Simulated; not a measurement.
Geometry optimisation: input, command and trajectory.

```yaml
crystal:
  lattice:
    - [3.6477068911, 0.0, 0.0]
    - [0.0, 3.6477068911, 0.0]
    - [0.0, 0.0, 8.7880491187]
  atoms:
    - { symbol: Zr, position: [0.0, 0.5, 0.2352585751] }
    - { symbol: Zr, position: [0.5, 0.0, 0.7647414249] }
    - { symbol: Si, position: [0.0, 0.0, 0.0] }
    - { symbol: Si, position: [0.5, 0.5, 0.0] }
    - { symbol: Te, position: [0.0, 0.5, 0.6278382037] }
    - { symbol: Te, position: [0.5, 0.0, 0.3721617963] }
basis:
  ecutwfc: 420
kpoints:
  mp_grid: { grid: [10, 10, 4] }
hamiltonian:
  xc: pbe
  dispersion: d3bj
scf:
  occupations: { method: gaussian, width: 0.1 }
output:
  forces: true
  stress: true
  eigenvalues: true
relax:
  adjacent_minimum: "off"
  f_tol: 0.01
  max_steps: 30
  cell: { stress_tol: 0.1, fix: [volume] }
```

```bash
dft run input.yaml --threads 1 --pin off --max-ram 2560MiB --backend cpu --events-out ev --progress --plain --runs-dir out
```

Method: DFT PBE+D3(BJ), scalar-relativistic, plane waves, PAW.

The volume is held at 0.94 times that of the relaxed cell.

Of 7 frames 6 are shown, positions in Å and forces in eV/Å; the SCF threshold varies from step to step. Steps run on the plane waves of an earlier cell, with a Pulay correction in the pressure. The basis is chosen afresh for the last frame, the zero of the energies, and at times for earlier ones too; energy and pressure step there, also at an unchanged geometry. The mark taken_back stands on steps that the optimiser undid.

```xyz
6
Lattice="3.6477 0.0000 0.0000 0.0000 3.6477 0.0000 0.0000 0.0000 8.7880" Properties=species:S:1:pos:R:3:forces:R:3 pbc="T T T" step=1 free_energy_over_end_meV_per_atom=1.74 pressure_GPa=6.01
Zr    0.0000    1.8239    2.0675    0.0000    0.0000    0.1230
Zr    1.8239    0.0000    6.7206    0.0000    0.0000   -0.1230
Si    0.0000    0.0000    0.0000    0.0000    0.0000    0.0000
Si    1.8239    1.8239    0.0000    0.0000    0.0000    0.0000
Te    0.0000    1.8239    5.5175    0.0000    0.0000   -0.1435
Te    1.8239    0.0000    3.2706    0.0000    0.0000    0.1435
6
Lattice="3.6590 0.0000 0.0000 0.0000 3.6590 0.0000 0.0000 0.0000 8.7338" Properties=species:S:1:pos:R:3:forces:R:3 pbc="T T T" step=2 free_energy_over_end_meV_per_atom=3.77 pressure_GPa=4.68 taken_back
Zr    0.0000    1.8295    2.1001    0.0000    0.0000   -0.1500
Zr    1.8295    0.0000    6.6337    0.0000    0.0000    0.1500
Si    0.0000    0.0000    0.0000    0.0000    0.0000    0.0000
Si    1.8295    1.8295    0.0000    0.0000    0.0000    0.0000
Te    0.0000    1.8295    5.4099    0.0000    0.0000    0.2979
Te    1.8295    0.0000    3.3239    0.0000    0.0000   -0.2979
6
Lattice="3.6641 0.0000 0.0000 0.0000 3.6641 0.0000 0.0000 0.0000 8.7095" Properties=species:S:1:pos:R:3:forces:R:3 pbc="T T T" step=3 free_energy_over_end_meV_per_atom=0.19 pressure_GPa=5.27
Zr    0.0000    1.8321    2.0756    0.0000    0.0000   -0.0065
Zr    1.8321    0.0000    6.6338    0.0000    0.0000    0.0065
Si    0.0000    0.0000    0.0000    0.0000    0.0000    0.0000
Si    1.8321    1.8321    0.0000    0.0000    0.0000    0.0000
Te    0.0000    1.8321    5.4387    0.0000    0.0000    0.0367
Te    1.8321    0.0000    3.2707    0.0000    0.0000   -0.0367
6
Lattice="3.6725 0.0000 0.0000 0.0000 3.6725 0.0000 0.0000 0.0000 8.6697" Properties=species:S:1:pos:R:3:forces:R:3 pbc="T T T" step=4 free_energy_over_end_meV_per_atom=0.01 pressure_GPa=5.16
Zr    0.0000    1.8363    2.0724    0.0000    0.0000   -0.0180
Zr    1.8363    0.0000    6.5973    0.0000    0.0000    0.0180
Si    0.0000    0.0000    0.0000    0.0000    0.0000    0.0000
Si    1.8363    1.8363    0.0000    0.0000    0.0000    0.0000
Te    0.0000    1.8363    5.4147    0.0000    0.0000   -0.0057
Te    1.8363    0.0000    3.2550    0.0000    0.0000    0.0057
6
Lattice="3.6742 0.0000 0.0000 0.0000 3.6742 0.0000 0.0000 0.0000 8.6618" Properties=species:S:1:pos:R:3:forces:R:3 pbc="T T T" step=5 free_energy_over_end_meV_per_atom=0.01 pressure_GPa=5.14
Zr    0.0000    1.8371    2.0697    0.0000    0.0000    0.0261
Zr    1.8371    0.0000    6.5921    0.0000    0.0000   -0.0261
Si    0.0000    0.0000    0.0000    0.0000    0.0000    0.0000
Si    1.8371    1.8371    0.0000    0.0000    0.0000    0.0000
Te    0.0000    1.8371    5.4082    0.0000    0.0000    0.0126
Te    1.8371    0.0000    3.2536    0.0000    0.0000   -0.0126
6
Lattice="3.6750 0.0000 0.0000 0.0000 3.6750 0.0000 0.0000 0.0000 8.6579" Properties=species:S:1:pos:R:3:forces:R:3 pbc="T T T" step=7 free_energy_over_end_meV_per_atom=0.00 pressure_GPa=5.12
Zr    0.0000    1.8375    2.0706    0.0000    0.0000    0.0003
Zr    1.8375    0.0000    6.5873    0.0000    0.0000   -0.0003
Si    0.0000    0.0000    0.0000    0.0000    0.0000    0.0000
Si    1.8375    1.8375    0.0000    0.0000    0.0000    0.0000
Te    0.0000    1.8375    5.4062    0.0000    0.0000   -0.0009
Te    1.8375    0.0000    3.2517    0.0000    0.0000    0.0009
```

Time: 2.5 min on 1 thread of Intel(R) Xeon(R) Platinum 8259CL CPU @ 2.50GHz (Skylake/Cascade Lake), with other jobs on the host, peak memory 0.68 GiB.